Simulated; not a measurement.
## BaLiF₃: excitons and shallow donors from band masses and screening

These are results of DFT PBE, scalar-relativistic, plane waves, PAW, not measurements.

Settings: cutoff 420 eV, Γ-centred mesh 6×6×6 on the computed 5-atom cell, Gaussian smearing of 0.02 eV; no spin polarisation.

Relaxed cell: Pm-3m, a = 4.035 Å, b = 4.035 Å, c = 4.035 Å, α = 90.00°, β = 90.00°, γ = 90.00°, 5 atoms in the primitive cell. Whether it is the stable form of this composition wasn't checked.

The calculation gives a Kohn–Sham gap of 6.67 eV, an electron mass of 0.612 mₑ and a hole mass of 1.87 mₑ (harmonic means over x, y, z and over the bands degenerate at each edge), and ε∞ = 2.69 (independent particles, mean of the diagonal).

**Question.** Estimate the binding energy and radius of a Wannier–Mott exciton and of a shallow donor, and say whether the hydrogenic model can hold.

**Answer.** The reduced mass is μ = mₙmₕ/(mₙ + mₕ) = 0.461 mₑ, with mₙ and mₕ the band masses. With E_b = 13.606 eV × μ/ε² and a = 0.529 Å × ε/μ (μ in mₑ) the exciton has E_b = 866 meV and a = 3.1 Å. For a donor μ is the electron mass: 1148 meV and 2.3 Å. The radius isn't large against the shortest lattice vector (4.03 Å), so the continuum picture is doubtful and the numbers are only a scale. In a polar crystal the ions screen too, so a state bound more weakly than an optical phonon feels the larger static constant, which lowers the energy and widens the orbit. The other way, the small Kohn–Sham gap and the missing local fields make ε∞ too large and the masses tend to be too light, which underbinds.

Spin-orbit coupling is left out, which matters for the bands of heavy elements.

Symmetry holds off the tilts and polar distortions that many cubic perovskites undergo.

Time and hardware: 3 of the runs behind this (inputs of 5 atoms) needed 3.2 to 44 s of wall time each, on one thread of Arm Neoverse V1. Among them: PBE single point, 24 s. Launch command: `dft run input.yaml --threads 1 --pin off --max-ram 2560MiB --backend cpu --events-out ev --progress --plain --runs-dir out`. The hosts were shared, so the times are rough. The program was a development build.
